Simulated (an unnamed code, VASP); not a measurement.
## Two plane-wave programs on MgS

```xyz
2
Lattice="0.0000 2.9802 2.9802 2.9802 0.0000 2.9802 2.9802 2.9802 0.0000" Properties=species:S:1:pos:R:3 pbc="T T T"
Mg    0.0000    0.0000    0.0000
S     1.4901    1.4901    1.4901
```

Alike in both runs: task single point; functional PBEsol; k mesh 8 × 8 × 8; occupations gaussian, width 0.02 eV; no spin polarisation.

|  | VASP | unnamed code |
| --- | --- | --- |
| version | VASP 6.6.1 | unnamed code |
| potentials or method | VASP PAW PBE potentials, release 64 (Mg, S) | scalar-relativistic, plane waves, PAW |
| plane-wave cutoff (eV) | 520 | 420 |
| valence electrons in the cell | 8 | 16 |

The unnamed code gave:

```
gap on the k mesh at the Fermi level (eV) : 2.60
least direct gap on the mesh (eV)         : 2.60
pressure (GPa)                            : -6.7
```

Q: Which values does VASP return?

A: gap on the k mesh at the Fermi level (eV): 2.60; least direct gap on the mesh (eV): 2.60; pressure (GPa): -6.8.

The two sets of potentials don't hold the same shells in valence.

Caveats: the PAW data sets were made with another functional, which shifts forces and pressure a little (VASP).
